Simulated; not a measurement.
# Deforming CdCl2

```
Cd Cl
1.0
     1.92673    1.11240    5.81921
    -1.92673    1.11240    5.81921
     0.00000   -2.22479    5.81921
Cd Cl
1 2
Cartesian
  0.0000 0.0000 0.0000
  0.0000 0.0000 13.0932
  0.0000 0.0000 4.3644
```

Atom numbers follow the list: Cd1, Cl2, Cl3.

The cell is COD entry 1011332, as deposited and not checked against the literature; nothing was relaxed. It is an old determination, and later ones may differ.

Method: DFT, PBEsol, all-electron LAPW, scalar-relativistic.

Settings: a Γ-centred 8×8×8 k mesh, Fermi–Dirac smearing of 0.02 eV, basis error target 1 meV/atom, no spin polarisation.

The unchanged cell is at -1.43 GPa.

Semilocal functionals give too small gaps.

x, y and z are the Cartesian axes of the cell as listed; fractional coordinates follow a strain, and an engineering shear is twice the off-diagonal strain component.

Question: One change gave: energy change under 1 meV/atom; stress change (xx, yy, zz, yz, xz, xy) 0.04, 0.01, 0.02, -0.16, -0.15, -0.15 GPa, compression positive; change of the force on Cl2 (-0.020, -0.019, 0.003) eV/Å; gap on the k mesh 3.26 → 3.24 eV. Which change was it?
A. equal xy, yz and zx engineering shear strains of +2 %
B. equal xy, yz and zx engineering shear strains of -2 %
C. equal xy, yz and zx engineering shear strains of +1 %
D. equal xy, yz and zx engineering shear strains of -1 %

Answer: C. For equal xy, yz and zx engineering shear strains of -2 %: energy change +1 meV/atom; stress change (xx, yy, zz, yz, xz, xy) 0.07, 0.12, 0.08, 0.34, 0.31, 0.31 GPa, compression positive; change of the force on Cl2 (0.043, 0.041, 0.013) eV/Å; gap on the k mesh 3.26 → 3.23 eV. For equal xy, yz and zx engineering shear strains of -1 %: energy change under 1 meV/atom; stress change (xx, yy, zz, yz, xz, xy) 0.01, 0.04, 0.02, 0.17, 0.15, 0.15 GPa, compression positive; change of the force on Cl2 (0.021, 0.020, 0.003) eV/Å; gap on the k mesh 3.26 → 3.24 eV. For equal xy, yz and zx engineering shear strains of +2 %: energy change +1 meV/atom; stress change (xx, yy, zz, yz, xz, xy) 0.11, 0.07, 0.08, -0.32, -0.30, -0.29 GPa, compression positive; change of the force on Cl2 (-0.040, -0.037, 0.012) eV/Å; gap on the k mesh 3.26 → 3.22 eV.

Time and hardware: 5 timed runs behind this (inputs of 3 atoms) took 27 s to 1.8 min of wall time each (median 1.7 min), on one thread of Arm Neoverse V2 or Intel Xeon 6975P-C (Granite Rapids). Launch command: `dft run input.yaml --threads 1 --pin off --max-ram 4096MiB --backend cpu --events-out ev --progress --plain --runs-dir out`. The hosts were shared, so the times are rough. The program was a development build.
